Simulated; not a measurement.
Wires are cut from relaxed bulk NbN (Fm-3m, 10.81 Å³/atom, gap on the mesh 0.00 eV); atoms and period are relaxed, and energies count from that bulk.

Method: DFT PBE, scalar-relativistic, plane waves, PAW.

Cutoff 420 eV, Gaussian smearing of 0.05 eV, energies at zero smearing, symmetry of each start kept, no spin polarisation.

| start | atoms | k mesh | excess energy (eV per host atom) | line energy (eV/Å) | period (Å) | gap on the mesh (eV) |
| --- | --- | --- | --- | --- | --- | --- |
| [110] wire, 12 host atoms a period | 12 | 1×1×17 | 0.740 | 2.883 | 3.079 | 0 |
| [110] wire, 14 host atoms a period | 14 | 1×1×17 | 0.711 | 3.187 | 3.124 | 0 |

Each run keeps its start's symmetry and one magnetic start, so lower states can exist.

Cost: 2 runs of about 26 core-minutes in all, on Arm Neoverse V2 (shared hosts).